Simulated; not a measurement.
**V on a Si site in Si7Ge**

Method: DFT PBE, scalar-relativistic, plane waves, PAW. Run with 420 eV cutoff, 3×3×3 k-mesh, Gaussian smearing of 0.02 eV, collinear spin.

Host crystal, relaxed:

```cif
data_structure
_symmetry_space_group_name_H-M 'P 1'
_symmetry_Int_Tables_number 1
_cell_length_a 5.5007
_cell_length_b 5.5007
_cell_length_c 5.5007
_cell_angle_alpha 90.000
_cell_angle_beta 90.000
_cell_angle_gamma 90.000
_cell_volume 166.44
loop_
_atom_site_label
_atom_site_type_symbol
_atom_site_fract_x
_atom_site_fract_y
_atom_site_fract_z
_atom_site_occupancy
Si1 Si 0.25290 0.25290 0.25290 1
Si2 Si 0.00000 0.50000 0.50000 1
Si3 Si 0.50000 0.50000 0.00000 1
Si4 Si 0.50000 0.00000 0.50000 1
Si5 Si 0.74710 0.25290 0.74710 1
Si6 Si 0.74710 0.74710 0.25290 1
Si7 Si 0.25290 0.74710 0.74710 1
Ge1 Ge 0.00000 0.00000 0.00000 1
```

Supercell of 32 atoms, rows in host cell vectors: -1 1 1; 1 -1 1; 1 1 -1. Atoms relax at the host's cell, keeping the symmetry that the supercell leaves at the site. The cell is small, so energies carry finite-size errors of tenths of an eV. The host's Kohn–Sham gap is 0.42 eV. Atoms are taken from and returned to the elements' standard states. Charged cells are corrected for image charges with the computed static dielectric tensor (mean 13.5) and aligned with the host's potential at far atoms (alignment terms reach 0.16 eV; the program doubts the alignment in some charges, where it is up to 0.16 eV). No band-filling term is added, and the Fermi level counts from the host's valence band top.

Starting moments were lost in some runs.

Defect: V on a Si site at (0.253, 0.253, 0.253) of the host cell.

What is the formation energy of the neutral defect?

2.73 eV.

Does the neutral defect carry a moment, and how do its surroundings relax?

It changes the cell's moment by 1.02 μB. The nearest neighbours before are 3 Si at 2.37 Å, 1 Ge at 2.41 Å; after relaxation the atoms near the site are 3 Si at 2.43 Å, 1 Ge at 2.45 Å; the largest move is 0.07 Å.

Charges +1, 0, -1 were computed. Which is stable where in the gap?

Among the charges computed the stable one is 0 at the valence band top, changing to -1 at 0.04 eV. In charge +1 the extra carrier would gain by moving to a band edge of the host, so it isn't bound in the gap. In charge 0 the cell has partly filled bands: a level of the defect may be part filled, the carrier may sit in the host's bands, or levels may cross between the k points, so transitions that involve it are doubtful. Other sites of the defect weren't tried. Levels between neighbouring charges: (+1/0) -0.35 eV, (0/-1) 0.04 eV.

Run times: 7 of the runs behind this took 1.4 s to 3.8 min of wall time each (median 4.7 s), on 1 to 4 threads of AMD EPYC 9R45 (Zen 5) or Arm Neoverse V1 (where recorded). For example: PBE single point, 4.3 s on 4 threads; PBE relaxation (3 runs), 3.2 to 3.8 min each on 4 threads. Launch command of the longest: `dft run input.yaml --threads 4 --pin off --max-ram 10240MiB --backend cpu --events-out ev --progress --plain --runs-dir out`. This isn't a like-for-like benchmark. Some machines were shared, so the times are rough. The program was a development build.
